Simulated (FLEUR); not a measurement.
# Ta3W2 in FLEUR: further runs

One slab, Ta3W2, is run at these levels: PBE; tasks: single point, relaxation of the atoms.

Program: FLEUR MaX-R8.1 (later development tree). These are calculated values, not measurements. Logs are shortened: lines on timing, memory, paths and dates and some standing lists are left out, and cuts for length are marked.

**1. Starting point**

The cell holds a slab with vacuum, 5 atoms: a = 2.816 Å, b = 2.816 Å, c = 24.043 Å, α = 90.00°, β = 90.00°, γ = 110.04°.

**2. Single point, PBE (the (0 0 1) slab of TaW, cut from the database cell, not relaxed)**

File inp.xml:

```xml
<?xml version="1.0" encoding="UTF-8" standalone="no"?>
<fleurInput fleurInputVersion="0.39">
   <comment>
      Ta3W2                                                                                               
   </comment>
   <calculationSetup>
      <cutoffs Kmax="4.14" Gmax="12.8" GmaxXC="12.8" numbands="0"/>
      <scfLoop itmax="90" minDistance="0.0001" maxIterBroyd="40" imix="Anderson" alpha="0.05" precondParam="0.0" spinf="2.0" sdNocoIR="T"/>
      <coreElectrons ctail="T" frcor="F" kcrel="0" coretail_lmax="0"/>
      <xcFunctional name="pbe" relativisticCorrections="F"/>
      <magnetism jspins="1"/>
      <soc l_soc="F" theta="0.0" phi="0.0" spav="F"/>
      <expertModes spex="0" secvar="F"/>
      <geometryOptimization l_f="T" forcealpha="1.0" forcemix="BFGS" epsdisp="0.0005" epsforce="0.0002"/>
      <ldaU l_linMix="F" mixParam="0.05" spinf="1.0"/>
   </calculationSetup>
   <cell>
      <bzIntegration valenceElectrons="137.0" mode="hist" fermiSmearingEnergy="0.00183747">
         <kPointListSelection listName="default-1"/>
         <!-- k-points included here -->
         <xi:include xmlns:xi="http://www.w3.org/2001/XInclude" href="kpts.xml"> </xi:include>
      </bzIntegration>
      <!-- symmetry operations included here -->
      <xi:include xmlns:xi="http://www.w3.org/2001/XInclude" href="sym.xml"> </xi:include>
      <filmLattice scale="1.0" dVac="22.63" dTilda="25.13">
         <bravaisMatrixFilm>
            <row-1>    5.3207716191272612     0.0000000000000000</row-1>
            <row-2>   -1.8234990706425571     4.9985459648767590</row-2>
         </bravaisMatrixFilm>
         <vacuumEnergyParameters vacuum="1" spinUp="-.25" spinDown="-.25"/>
      </filmLattice>
[... 21 lines left out ...]
            <coreConfig>(1s1/2) (2s1/2) (2p1/2) (2p3/2) (3s1/2) (3p1/2) (3p3/2) (4s1/2) (3d3/2) (3d5/2) (4p1/2) (4p3/2) (4d3/2) (4d5/2)</coreConfig>
            <valenceConfig>(5s1/2) (5p1/2) (5p3/2) (6s1/2) (4f5/2) (4f7/2) (5d3/2) (5d5/2)</valenceConfig>
            <stateOccupation state="(5d3/2)" spinUp="0.800000" spinDown="0.800000"/>
            <stateOccupation state="(5d5/2)" spinUp="1.200000" spinDown="1.200000"/>
         </electronConfig>
         <energyParameters s="6" p="6" d="5" f="4"/>
         <lo type="SCLO" l="0" n="5" eDeriv="0"/>
         <lo type="SCLO" l="1" n="5" eDeriv="0"/>
         <lo type="SCLO" l="2" n="5" eDeriv="2"/>
         <lo type="SCLO" l="3" n="4" eDeriv="2"/>
      </species>
   </atomSpecies>
   <atomGroups>
      <atomGroup species="Tantalum (Ta)">
         <filmPos label="                   1">.0000000000 .0000000000 -8.5442046725</filmPos>
         <filmPos label="                   5">.0000000000 .0000000000 8.5442047179</filmPos>
         <force calculate="T" relaxXYZ="TTT"/>
      </atomGroup>
      <atomGroup species="Tungsten (W)">
         <filmPos label="                   2">1.000/2.000 1.000/2.000 -4.2721023249</filmPos>
         <filmPos label="                   4">1.000/2.000 1.000/2.000 4.2721023703</filmPos>
         <force calculate="T" relaxXYZ="TTT"/>
      </atomGroup>
      <atomGroup species="Tantalum (Ta)">
         <filmPos label="                   3">.0000000000 .0000000000 .0000000227</filmPos>
         <force calculate="T" relaxXYZ="TTT"/>
      </atomGroup>
   </atomGroups>
   <output dos="F" band="F" slice="F">
      <checks vchk="F" cdinf="F"/>
      <bandDOS minEnergy="-.5*Htr" maxEnergy="0.5*Htr" sigma="0.015" storeEVData="T"/>
      <vacuumDOS vacdos="F" integ="F" star="F" nstars="0" locx1="0.0" locy1="0.0" locx2="0.0" locy2="0.0" nstm="0" tworkf="0.0"/>
      <unfoldingBand unfoldBand="F" supercellX="1" supercellY="1" supercellZ="1"/>
      <plotting iplot="0" polar="F">
         <plot TwoD="T" vec1="  1.0  0.0  0.0" vec2="  0.0  1.0  0.0" vec3="  0.0  0.0  1.0" zero="  0.0  0.0 -0.5" file="plot"/>
      </plotting>
      <chargeDensitySlicing numkpt="0" minEigenval="0.0" maxEigenval="0.0" nnne="0" pallst="F"/>
      <specialOutput eonly="F"/>
      <moessbauerParams electricFieldGradient="T" isomerShift="T" coreHyperfine="T" valenceHyperfine="T"/>
      <magneticCircularDichroism mcd="F" energyLo="-10.0" energyUp="0.0"/>
   </output>
  <!-- We include the file relax.xml here to enable relaxations (see documentation) -->
  <xi:include xmlns:xi="http://www.w3.org/2001/XInclude" href="relax.xml"> <xi:fallback/> </xi:include>
</fleurInput>
```

File crystal.txt:

```
Ta3W2
&input film=T /
2.8156310853  0.0000000000  0.0000000000
-0.9649541523  2.6451166123  0.0000000000
0.0000000000  0.0000000000  24.0427968200
1.8897261246
1.0 1.0 1.0

5
73 0.0000000000  0.0000000000  -8.5442046725
74 0.5000000000  0.5000000000  -4.2721023249
73 0.0000000000  0.0000000000  0.0000000227
74 0.5000000000  0.5000000000  4.2721023703
73 0.0000000000  0.0000000000  8.5442047179

&kpt div1=10 div2=10 div3=1 gamma=T /
```

Potentials or basis: all-electron, FLAPW.

Run with:

```
> inpgen -f crystal.txt -profile fastHighL
> # inp.xml edited to the form shown
> mpirun -n 4 fleur_MPI -pe_per_kpt 1
```

Standard output:

```text
Welcome to FLEUR        (www.flapw.de)
      MaX-Release 8.1          (www.max-centre.eu)

 ========== k-point set info ==========
 Selected k-point list: default-1
 k-point list type: mesh
 10 x 10 x 1
 Number of k points: 31

 ------------Calculation Setup---------------------------
 Number of MPI-tasks      :            4
 Number of PE/node        :            4
 Number of OMP-threads    :            1
 Using exactly            1  PE per kpt
 k-points in parallel     :            4
 pe's per k-point         :            1
 No of k-point loops      :            7
 Info/Warning             : your k-point parallelism is not fully load-balanced
 Using exactly            1  PE per kpt
 Using exactly            1  PE per kpt
 Using exactly            1  PE per kpt
 Eigenvalue solver        :       lapack
 Number of basis functions:          961
 Approximate size of matrices (H+S) per k-point:         0.014 GB
 --------------------------------------------------------
 Iteration:     1   Distance:      16.49259467 me/bohr^3
 Iteration:     2   Distance:      15.45009298 me/bohr^3
 Iteration:     3   Distance:      12.92435414 me/bohr^3
 Iteration:     4   Distance:      11.11613828 me/bohr^3
 Iteration:     5   Distance:       8.18153650 me/bohr^3
 Iteration:     6   Distance:       5.65524073 me/bohr^3
 Iteration:     7   Distance:       4.16202231 me/bohr^3
 Iteration:     8   Distance:       1.81110136 me/bohr^3
 Iteration:     9   Distance:       1.47312124 me/bohr^3
 Iteration:    10   Distance:       0.71989768 me/bohr^3
 Iteration:    11   Distance:       0.65467034 me/bohr^3
 Iteration:    12   Distance:       0.11364076 me/bohr^3
 Iteration:    13   Distance:       0.09913438 me/bohr^3
 Iteration:    14   Distance:       0.02626496 me/bohr^3
 Iteration:    15   Distance:       0.01695942 me/bohr^3
 Iteration:    16   Distance:       0.01006290 me/bohr^3
 Iteration:    17   Distance:       0.00405437 me/bohr^3
 Iteration:    18   Distance:       0.00281885 me/bohr^3
 Iteration:    19   Distance:       0.00051521 me/bohr^3
 Iteration:    20   Distance:       0.00041721 me/bohr^3
 Iteration:    21   Distance:       0.00018699 me/bohr^3
 Iteration:    22   Distance:       0.00007959 me/bohr^3

 Reset of history

 ********************************************************************
 Run finished successfully
 Stop message:
   Structural relaxation: new displacements generated
 ********************************************************************
```

It took 4.4 min on 4 MPI ranks of Arm Neoverse N1, shared host.

What came out:

* Free energy: -2155429.0696 eV
* Largest force: 0.405 eV/Å
* Band gap on the k mesh: none (metal or under the smearing width)
* Valence electrons inside the program's atomic spheres: Ta 24.42, 24.50; W 25.51 (radii Ta 2.37, W 2.37 bohr)
* Work function of the upper face: 4.76 eV
* Work function of the lower face: 4.76 eV

Forces on the atoms (eV/Å):
```
Ta   0.000  0.000  0.280
W    0.000  0.000 -0.405
Ta   0.000  0.000  0.000
W    0.000  0.000  0.405
Ta   0.000  0.000 -0.280
```

Levels at points of the mesh, in eV from the Fermi level:
```
           k point  band 65  band 66  band 67  band 68  band 69  band 70  band 71  band 72
(0.00, 0.00, 0.00)    -0.49    -0.42    -0.32    -0.04     0.13     0.14     0.33     1.04
(0.00, 0.50, 0.00)    -1.64    -0.67    -0.21     0.19     1.13     1.78     2.33     2.41
(0.50, 0.50, 0.00)    -1.04    -0.55     1.21     1.44     1.63     1.86     2.29     2.76
```

Core levels (eV from the Fermi level):
| atom | levels |
| --- | --- |
| 1 Ta | 1s1/2 -67274.7, 2s1/2 -11546.3, 2p1/2 -11033.3, 2p3/2 -9762.9, 3s1/2 -2640.8, 3p1/2 -2413.1, 3p3/2 -2139.6, 4s1/2 -534.1, 3d3/2 -1755.7, 3d5/2 -1696.1, 4p1/2 -440.3, 4p3/2 -377.3, 4d3/2 -223.3, 4d5/2 -211.7 |
| 2 W | 1s1/2 -69395.1, 2s1/2 -11964.8, 2p1/2 -11440.1, 2p3/2 -10087.2, 3s1/2 -2751.3, 3p1/2 -2517.9, 3p3/2 -2225.4, 4s1/2 -563.3, 3d3/2 -1833.0, 3d5/2 -1769.4, 4p1/2 -466.5, 4p3/2 -398.7, 4d3/2 -240.0, 4d5/2 -227.5 |
| 3 Ta | 1s1/2 -67274.1, 2s1/2 -11545.8, 2p1/2 -11032.8, 2p3/2 -9762.4, 3s1/2 -2640.3, 3p1/2 -2412.6, 3p3/2 -2139.1, 4s1/2 -533.6, 3d3/2 -1755.2, 3d5/2 -1695.6, 4p1/2 -439.8, 4p3/2 -376.8, 4d3/2 -222.8, 4d5/2 -211.2 |
| 4 W | 1s1/2 -69395.1, 2s1/2 -11964.8, 2p1/2 -11440.1, 2p3/2 -10087.2, 3s1/2 -2751.3, 3p1/2 -2517.9, 3p3/2 -2225.4, 4s1/2 -563.3, 3d3/2 -1833.0, 3d5/2 -1769.4, 4p1/2 -466.5, 4p3/2 -398.7, 4d3/2 -240.0, 4d5/2 -227.5 |
| 5 Ta | 1s1/2 -67274.7, 2s1/2 -11546.3, 2p1/2 -11033.3, 2p3/2 -9762.9, 3s1/2 -2640.8, 3p1/2 -2413.1, 3p3/2 -2139.6, 4s1/2 -534.1, 3d3/2 -1755.7, 3d5/2 -1696.1, 4p1/2 -440.3, 4p3/2 -377.3, 4d3/2 -223.3, 4d5/2 -211.7 |

Spin-orbit coupling is left out, which matters for the levels of Ta, W.

**3. Relaxation of the atoms, PBE**

Changes to inp.xml since step 2:

```diff
@@ -13,3 +13,3 @@
       <expertModes spex="0" secvar="F"/>
-      <geometryOptimization l_f="T" forcealpha="1.0" forcemix="BFGS" epsdisp="0.0005" epsforce="0.0002"/>
+      <geometryOptimization l_f="T" forcealpha="1.0" forcemix="BFGS" epsdisp="0.0005" epsforce="0.0005"/>
       <ldaU l_linMix="F" mixParam="0.05" spinf="1.0"/>
```

Changes to crystal.txt since step 2:

```diff
@@ -15,2 +15,2 @@
 
-&kpt div1=10 div2=10 div3=1 gamma=T /
+&kpt div1=7 div2=7 div3=1 gamma=T /
```

Potentials or basis: all-electron, FLAPW.

Run with:

```
> inpgen -f crystal.txt -profile fastHighL
> # inp.xml edited to the form shown
> mpirun -n 4 fleur_MPI -pe_per_kpt 1   # started 6 times, once a step
```

Standard output:

```text
[run 1 of the program]
      Welcome to FLEUR        (www.flapw.de)
      MaX-Release 8.1          (www.max-centre.eu)

 ========== k-point set info ==========
 Selected k-point list: default-1
 k-point list type: mesh
 7 x 7 x 1
 Number of k points: 16

 Using exactly            1  PE per kpt
 ------------Calculation Setup---------------------------
 Number of MPI-tasks      :            4
 Number of PE/node        :            4
 Number of OMP-threads    :            1
 Using exactly            1  PE per kpt
 k-points in parallel     :            4
 pe's per k-point         :            1
 No of k-point loops      :            4
 Eigenvalue solver        :       lapack
 Number of basis functions:          960
 Approximate size of matrices (H+S) per k-point:         0.014 GB
 --------------------------------------------------------
 Using exactly            1  PE per kpt
 Using exactly            1  PE per kpt
 Iteration:     1   Distance:      16.62012440 me/bohr^3
 Iteration:     2   Distance:      15.83014526 me/bohr^3
 Iteration:     3   Distance:      12.91303175 me/bohr^3
 Iteration:     4   Distance:      11.09500370 me/bohr^3
 Iteration:     5   Distance:       7.53588170 me/bohr^3
 Iteration:     6   Distance:       5.47016132 me/bohr^3
 Iteration:     7   Distance:       3.91694833 me/bohr^3
 Iteration:     8   Distance:       1.67794623 me/bohr^3
 Iteration:     9   Distance:       1.35066144 me/bohr^3
 Iteration:    10   Distance:       0.67996164 me/bohr^3
 Iteration:    11   Distance:       0.64167970 me/bohr^3
 Iteration:    12   Distance:       0.10454290 me/bohr^3
 Iteration:    13   Distance:       0.07276861 me/bohr^3
 Iteration:    14   Distance:       0.02718118 me/bohr^3
 Iteration:    15   Distance:       0.01771149 me/bohr^3
 Iteration:    16   Distance:       0.00962381 me/bohr^3
 Iteration:    17   Distance:       0.00297872 me/bohr^3
 Iteration:    18   Distance:       0.00228173 me/bohr^3
 Iteration:    19   Distance:       0.00068261 me/bohr^3
 Iteration:    20   Distance:       0.00021353 me/bohr^3
 Iteration:    21   Distance:       0.00019424 me/bohr^3
 Iteration:    22   Distance:       0.00004601 me/bohr^3

 Reset of history

 ********************************************************************
 Run finished successfully
 Stop message:
   Structural relaxation: new displacements generated
 ********************************************************************
```

It took 11 min on 4 MPI ranks of Arm Neoverse N1, shared host.

What came out:

```
Free energy                                           : -2155429.1320 eV
Energy gained by relaxing                             : 3.4 meV/atom
Ionic steps                                           : 6
Band gap on the k mesh                                : none (metal or under the smearing width)
Valence electrons inside the program's atomic spheres : Ta 24.44, 24.49; W 25.52 (radii Ta 2.37, W 2.37 bohr)
Work function of the upper face                       : 4.80 eV
Work function of the lower face                       : 4.80 eV
```

The path:
```
step  energy change (eV)  largest force (eV/Å)
   1              0.0000                0.4618
   2             -0.0058                0.3714
   3             -0.0170                0.0115
   4             -0.0170                0.0072
   5             -0.0171                0.0054
   6             -0.0171                0.0019
```

Final structure:
```
CELL_PARAMETERS angstrom
2.81563 0.00000 0.00000
-0.96495 2.64512 0.00000
0.00000 0.00000 24.04280
ATOMIC_POSITIONS crystal
Ta 0.00000 0.00000 0.31277
W 0.50000 0.50000 0.40505
Ta 0.00000 0.00000 0.50000
W 0.50000 0.50000 0.59495
Ta 0.00000 0.00000 0.68723
```

Core levels (eV from the Fermi level):
| atom | levels |
| --- | --- |
| 1 Ta | 1s1/2 -67274.7, 2s1/2 -11546.3, 2p1/2 -11033.3, 2p3/2 -9762.9, 3s1/2 -2640.8, 3p1/2 -2413.1, 3p3/2 -2139.6, 4s1/2 -534.1, 3d3/2 -1755.7, 3d5/2 -1696.1, 4p1/2 -440.3, 4p3/2 -377.3, 4d3/2 -223.3, 4d5/2 -211.7 |
| 2 W | 1s1/2 -69395.2, 2s1/2 -11964.8, 2p1/2 -11440.1, 2p3/2 -10087.2, 3s1/2 -2751.3, 3p1/2 -2518.0, 3p3/2 -2225.4, 4s1/2 -563.3, 3d3/2 -1833.1, 3d5/2 -1769.4, 4p1/2 -466.5, 4p3/2 -398.8, 4d3/2 -240.0, 4d5/2 -227.5 |
| 3 Ta | 1s1/2 -67274.1, 2s1/2 -11545.9, 2p1/2 -11032.8, 2p3/2 -9762.5, 3s1/2 -2640.4, 3p1/2 -2412.6, 3p3/2 -2139.1, 4s1/2 -533.7, 3d3/2 -1755.2, 3d5/2 -1695.7, 4p1/2 -439.8, 4p3/2 -376.8, 4d3/2 -222.8, 4d5/2 -211.2 |
| 4 W | 1s1/2 -69395.2, 2s1/2 -11964.8, 2p1/2 -11440.1, 2p3/2 -10087.2, 3s1/2 -2751.3, 3p1/2 -2518.0, 3p3/2 -2225.4, 4s1/2 -563.3, 3d3/2 -1833.1, 3d5/2 -1769.4, 4p1/2 -466.5, 4p3/2 -398.8, 4d3/2 -240.0, 4d5/2 -227.5 |
| 5 Ta | 1s1/2 -67274.7, 2s1/2 -11546.3, 2p1/2 -11033.3, 2p3/2 -9762.9, 3s1/2 -2640.8, 3p1/2 -2413.1, 3p3/2 -2139.6, 4s1/2 -534.1, 3d3/2 -1755.7, 3d5/2 -1696.1, 4p1/2 -440.3, 4p3/2 -377.3, 4d3/2 -223.3, 4d5/2 -211.7 |

Spin-orbit coupling is left out, which matters for the levels of Ta, W.
